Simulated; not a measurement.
**TiS3: reading a single point**

```
Ti S
1.0
     5.00285    0.00000    0.00000
     0.00000    3.41643    0.00000
    -1.17249    0.00000    8.76753
Ti S
2 6
Direct
  0.28720 0.25000 0.15100
  0.71280 0.75000 0.84900
  0.46140 0.25000 0.67640
  0.53860 0.75000 0.32360
  0.76010 0.25000 0.05140
  0.23990 0.75000 0.94860
  0.88830 0.25000 0.67300
  0.11170 0.75000 0.32700
```

Single point with r2SCAN, no spin polarisation. Cutoff 500 eV, PAW datasets, 5×8×3 Γ-centred k mesh, fermi-dirac filling (width 0.1 eV).

Question: Which element gives electrons and which takes them?

Answer: Bader charges in e: Ti +1.81, S -0.96 to -0.42. In the mean Ti gives up most and S takes most.

Question: What does the stress say?

Answer: The pressure is -2.8 GPa (compression positive), so with the atoms held at these fractions the cell would first shrink; the forces are large, so a full relaxation may end otherwise. The principal stresses -6.4, -1.0, -1.0 GPa differ, so its shape would change too.

Question: Where is the largest force?

Answer: The largest is on S8 (and as large on other atoms): 1.74 eV/Å, components (1.70, 0.00, -0.38). It makes 12° with the line to a nearest neighbour, S4 at 2.14 Å, pointing towards it.

Question: Metal or insulator? Give the gap.

Answer: The gap is 0.59 eV, indirect (the least direct gap found is 0.60 eV).

Question: Which orbitals make up the band edges?

Answer: Within 0.7 eV of the edges, the states project mainly on S p (72 %) and Ti d (26 %) below the gap and on Ti d (61 %) and S p (32 %) above it.

Origin: a database entry at a rescaled volume. Caveats: atoms or cell far from equilibrium.

Time and hardware: the run behind this (8 atoms in its input) took 2.2 min (wall time) on one thread (processor not recorded). The program was a development build.
